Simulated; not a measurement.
**²⁰⁹Bi NMR of the central transition in SrV₄Bi₆O₂₀**

Cell: a Materials Project structure (computed, not necessarily an observed phase), taken as it stands.

```
CELL_PARAMETERS angstrom
7.13862 0.00000 0.00000
-3.00458 7.36400 0.00000
-0.70306 -3.12567 8.72296
ATOMIC_POSITIONS crystal
Sr 0.00000 0.50000 0.00000
V 0.05277 0.77516 0.75676
V 0.65407 0.10332 0.73901
V 0.94723 0.22484 0.24324
V 0.34593 0.89668 0.26099
Bi 0.65814 0.37406 0.48595
Bi 0.43176 0.29757 0.08042
Bi 0.34186 0.62594 0.51405
Bi 0.19722 0.21211 0.66952
Bi 0.80278 0.78789 0.33048
Bi 0.56824 0.70243 0.91958
O 0.83527 0.97568 0.16692
O 0.53336 0.87502 0.37207
O 0.76517 0.31882 0.24394
O 0.37474 0.13374 0.31371
O 0.94336 0.70317 0.56661
O 0.05664 0.29683 0.43339
O 0.35370 0.80597 0.07305
O 0.64630 0.19403 0.92695
O 0.89211 0.25492 0.72370
O 0.55000 0.53060 0.36669
O 0.10789 0.74508 0.27630
O 0.45000 0.46940 0.63331
O 0.23483 0.68118 0.75606
O 0.67040 0.58818 0.10212
O 0.46664 0.12498 0.62793
O 0.32960 0.41182 0.89788
O 0.86938 0.66728 0.85156
O 0.62526 0.86626 0.68629
O 0.16473 0.02432 0.83308
O 0.13062 0.33272 0.14844
```

Atom numbers follow the list; atoms alike are taken as one site, whose name carries the number of the first.

All values are calculated (DFT, PBE, plane waves and PAW, scalar-relativistic, 420 eV cutoff, Γ-centred 4×4×3 k-points, Fermi–Dirac smearing 0.02 eV), not measured.

²⁰⁹Bi has I = 9/2 and Q = -516.0 mb (Pyykkö 2018); at 23.5 T its Larmor frequency is ν₀ = 163.6 MHz (from the bare nuclear moment; shielding lowers the observed one by a per cent or two). Only the quadrupole interaction is simulated: positions count from each site's isotropic chemical shift, and shift anisotropy, dipolar and J coupling are left out.

(1) Give C_Q, η, the quadrupolar product P_Q = |C_Q|(1 + η²/3)^½, the second-order isotropic shift and the breadth of the pattern (static powder) for each Bi site.

Results:

(1) 

| site | first shell | C_Q (MHz) | η | P_Q (MHz) | δ_QIS (ppm) | breadth (kHz) |
| --- | --- | --- | --- | --- | --- | --- |
| Bi6 | 6 O at 2.18–2.69 Å | 494 | 0.28 | 501 | -13013 | 13510 |
| Bi7 | 8 O at 2.23–2.81 Å | 344 | 0.24 | 348 | -6269 | 6371 |
| Bi9 | 6 O at 2.14–2.70 Å | 540 | 0.50 | 561 | -16343 | 18618 |

δ_QIS = −(ν_Q²/30ν₀²)[I(I+1) − 3/4](1 + η²/3) × 10⁶ ppm with ν_Q = 3|C_Q|/[2I(2I−1)]; it falls as 1/B₀² in ppm, and the breadth as 1/B₀ in kHz.

Spin–orbit coupling is left out, which by the program's warning shifts gradients at and beside heavy atoms such as Bi by some per cent, and by up to a factor of two. Newer work puts Q(²⁰⁹Bi) near −420 mb, which would lower these couplings by about a fifth.

Time and hardware: the run behind this (31 atoms in its input) took 6.2 min of wall time on one thread of Intel Xeon at 2.5 GHz (Skylake/Cascade Lake), with a peak memory of 1.7 GiB. Command: `dft run input.yaml --threads 1 --pin off --max-ram 3072MiB --backend cpu --events-out ev --progress --plain --runs-dir out`. The host was shared with other jobs. The program was a development build.
